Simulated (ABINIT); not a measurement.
Crystal: AlRh.

```xyz
2
Lattice="2.9773 0.0000 0.0000 0.0000 2.9773 0.0000 0.0000 0.0000 2.9773" Properties=species:S:1:pos:R:3 pbc="T T T"
Rh    1.4887    1.4887    1.4887
Al    0.0000    0.0000    0.0000
```

The cell comes from a database or a generator and needn't be the stable form of this composition.

Base run:

```yaml
Program: ABINIT 10.8.3 (patched build)
Functional: PBEsol
Potentials_or_basis: JTH PAW PBE v2.0
Cutoff: 517 eV
k_mesh: 9 × 9 × 9
Occupations: fermi-dirac, width 0.05 eV
Spin: no spin polarisation
```

Its results: band gap on the k mesh none (metal or under the smearing width); pressure -0.8 GPa.

**Question.** The run is repeated on the same cell with these changes: functional from PBEsol to SCAN. What comes out?

**Answer.** Band gap on the k mesh none (metal or under the smearing width); pressure -3.2 GPa.

Caveats: the PAW data sets were made with another functional, which shifts forces and pressure a little.

Wall time of the runs with 2 atoms in the input: PBEsol band structure, 25 s; SCAN band structure, 78 s. They ran on one thread of Arm Neoverse V1. Launch command: `abinit run.abi > log 2>&1`. Each time covers all that its run computed. The hosts were shared with other jobs, which can slow a run.
